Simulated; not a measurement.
**CsI with an I vacancy: Gradients around a point defect**

Defect: an I vacancy, cell charge +1, 31 atoms; a supercell of CsI (CsCl type, Pm-3m) built from a COD entry, with all atoms left at the host's positions.

Space group Fm-3m (No. 225); a = 18.2668 Å.

| site | Wyckoff | site symmetry | x | y | z |
| --- | --- | --- | --- | --- | --- |
| Cs1 | 32f | .3m | 0.3750 | 0.8750 | 0.8750 |
| Cs6 | 32f | .3m | 0.6250 | 0.1250 | 0.3750 |
| I17 | 24d | m.mm | 0.5000 | 0.2500 | 0.2500 |
| I20 | 8c | -43m | 0.7500 | 0.2500 | 0.2500 |
| I23 | 24e | 4m.m | 0.7500 | 0.5000 | 0.5000 |
| I27 | 4a | m-3m | 0.0000 | 0.5000 | 0.5000 |

One atom of each set is listed; the run and its k-mesh use a cell of 31 atoms with edges of 12.92, 12.92, 12.92 Å.

The vacancy sits at fractional position (0.5000, 0.0000, 0.0000).

Computed with an electronic-structure code: DFT, PBE, plane waves and PAW, scalar-relativistic, 420 eV cutoff, Γ-centred 2×2×2 k-points, Fermi–Dirac smearing 0.01 eV, cell charge +1.

Conventions: |V_zz| ≥ |V_yy| ≥ |V_xx|, η = (V_xx − V_yy)/V_zz, C_Q = eQV_zz/h.

Moments used: Q(133Cs) = -3.430 mb; Q(127I) = -688.2 mb.

(1) What gradients do the nuclei at and around the defect feel?

Answers

(1) The run is not spin-polarised.

```json
{"site": "Cs1", "atoms alike": "8", "distance (Å)": "3.95", "V_zz (10²¹ V/m²)": "5.48", "η": "0.00", "C_Q (MHz)": "-0.454"}
{"site": "I23", "atoms alike": "6", "distance (Å)": "4.57", "V_zz (10²¹ V/m²)": "5.43", "η": "0.00", "C_Q (MHz)": "-90.4"}
{"site": "I17", "atoms alike": "6", "distance (Å)": "6.46", "V_zz (10²¹ V/m²)": "1.36", "η": "0.38", "C_Q (MHz)": "-22.6"}
{"site": "Cs6", "atoms alike": "8", "distance (Å)": "7.57", "V_zz (10²¹ V/m²)": "-0.24", "η": "0.00", "C_Q (MHz)": "0.020"}
{"site": "I20", "atoms alike": "2", "distance (Å)": "7.91", "V_zz (10²¹ V/m²)": "0.00", "η": "–", "C_Q (MHz)": "0"}
{"site": "I27", "atoms alike": "1", "distance (Å)": "9.13", "V_zz (10²¹ V/m²)": "0.00", "η": "–", "C_Q (MHz)": "0"}
```

In the pure host every site is cubic and has no gradient, so all of these come from the defect and its images.

The defect repeats with the cell of 31 atoms, so it feels its images. I17, Cs6, I20 and I27 lie about as near to a second image as to the first, so V_zz and η there (zeros too) aren't those beside a lone defect. A uniform background compensates the cell's charge. Without spin–orbit coupling the gradients at and beside I can be off by some per cent, at some sites by more. The neighbours have not yet relaxed around the defect (largest force 0.26 eV/Å), so a real crystal will differ.

The run took 51 s of wall time (3.3 min of CPU time) and 5.1 GiB at its peak, on 4 threads of Arm Neoverse V1 (aarch64; 28 cores open to the job, memory cap 8.0 GiB, no GPU), a shared host with a load of 1.0 a core.
